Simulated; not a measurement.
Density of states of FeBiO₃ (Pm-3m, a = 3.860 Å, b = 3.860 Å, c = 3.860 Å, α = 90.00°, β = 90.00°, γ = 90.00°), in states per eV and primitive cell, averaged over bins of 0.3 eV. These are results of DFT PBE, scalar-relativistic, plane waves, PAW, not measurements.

Settings: cutoff 420 eV, Γ-centred mesh 12×12×12 on the computed 5-atom cell, Gaussian smearing of 0.10 eV; collinear spin from starting moments 2.8 0 0 0 0 μB.

The cell is relaxed at this level. The states (both spins) are summed by tetrahedra on a 18×18×18 mesh at the self-consistent density. Energies are bin centres; the table starts no lower than −8 eV and ends at 6 eV, or lower where the solved bands end.

It is a metal at this level.

```csv
E − E_F (eV),total,Fe 3d down,O 2p down,O 2p up,Fe 3d up,Bi 6p down,Bi 6p up
-7.90,0.40,0.00,0.04,0.23,0.05,0.00,0.05
-7.60,1.28,0.02,0.23,0.61,0.16,0.05,0.08
-7.30,2.47,0.06,0.48,1.05,0.48,0.09,0.12
-7.00,3.31,0.11,0.79,1.19,0.75,0.11,0.18
-6.70,4.43,0.21,1.14,1.73,0.68,0.17,0.29
-6.40,5.17,0.32,1.95,1.59,0.48,0.39,0.21
-6.10,4.07,0.30,1.76,1.01,0.41,0.30,0.14
-5.80,3.41,0.43,1.27,0.96,0.40,0.13,0.09
-5.50,3.34,0.31,1.18,1.06,0.47,0.09,0.07
-5.20,3.21,0.23,1.21,0.90,0.55,0.09,0.06
-4.90,2.62,0.19,1.05,0.68,0.40,0.10,0.05
-4.60,2.43,0.20,0.90,0.68,0.37,0.08,0.06
-4.30,2.46,0.20,0.92,0.69,0.38,0.06,0.07
-4.00,2.76,0.18,0.96,0.86,0.46,0.07,0.10
-3.70,3.62,0.16,1.23,1.34,0.52,0.09,0.12
-3.40,4.59,0.15,1.91,1.85,0.30,0.10,0.07
-3.10,4.82,0.13,2.76,1.46,0.18,0.08,0.04
-2.80,3.61,0.03,1.66,1.34,0.40,0.03,0.04
-2.50,3.74,0.01,1.07,1.48,1.03,0.01,0.09
-2.20,3.87,0.00,0.79,1.03,1.82,0.00,0.18
-1.90,3.28,0.00,0.00,1.21,1.87,0.00,0.14
-1.60,1.79,0.00,0.00,0.71,0.97,0.00,0.03
-1.30,0.84,0.00,0.00,0.24,0.52,0.00,0.00
-1.00,0.50,0.00,0.00,0.16,0.30,0.00,0.00
-0.70,1.08,0.60,0.03,0.15,0.24,0.01,0.00
-0.40,1.75,1.03,0.10,0.17,0.23,0.12,0.02
-0.10,2.22,1.28,0.19,0.20,0.24,0.18,0.04
0.20,4.01,2.60,0.43,0.23,0.25,0.33,0.08
0.50,3.96,2.37,0.46,0.28,0.25,0.29,0.21
0.80,2.61,0.76,0.17,0.36,0.24,0.37,0.51
1.10,2.49,0.69,0.18,0.38,0.23,0.38,0.45
1.40,2.47,0.64,0.24,0.37,0.22,0.41,0.44
1.70,1.98,0.38,0.20,0.40,0.21,0.29,0.41
2.00,2.60,0.43,0.34,0.38,0.12,0.58,0.63
2.30,3.05,0.45,0.49,0.34,0.01,0.78,0.85
2.60,3.48,0.40,0.56,0.40,0.01,0.92,1.06
2.90,4.10,0.39,0.67,0.45,0.01,1.21,1.26
3.20,3.05,0.35,0.60,0.30,0.00,0.94,0.77
3.50,1.61,0.32,0.41,0.13,0.00,0.42,0.31
3.80,0.81,0.29,0.28,0.02,0.00,0.14,0.07
4.10,0.02,0.00,0.01,0.00,0.00,0.01,0.00
4.40,0.00,0.00,0.00,0.00,0.00,0.00,0.00
4.70,0.00,0.00,0.00,0.00,0.00,0.00,0.00
5.00,0.00,0.00,0.00,0.00,0.00,0.00,0.00
5.30,0.00,0.00,0.00,0.00,0.00,0.00,0.00
5.60,0.00,0.00,0.00,0.00,0.00,0.00,0.00
```

The columns after the total are the main Löwdin projections on the occupied valence shells of the potentials; 6 others are left out. The rest of the total lies in those, in shells that are empty in the free atom, which aren't projected, and between the atoms.

Spin-orbit coupling is left out, which matters for the bands of heavy elements. The cell holds one magnetic atom, so it can only be ferromagnetic; an antiferromagnetic order may lie lower.

Only this magnetic start was tried.

Symmetry holds off the tilts and polar distortions that many cubic perovskites undergo.

Timing: 4 timed runs behind this needed 18 s to 2.4 min of wall time each, on one thread of AMD EPYC 7R43 (Zen 3), where recorded. Launch command of the longest: `dft run input.yaml --threads 1 --pin off --max-ram 2560MiB --backend cpu --events-out ev --progress --plain --runs-dir out`. Some hosts were shared with other jobs. The program was a development build.
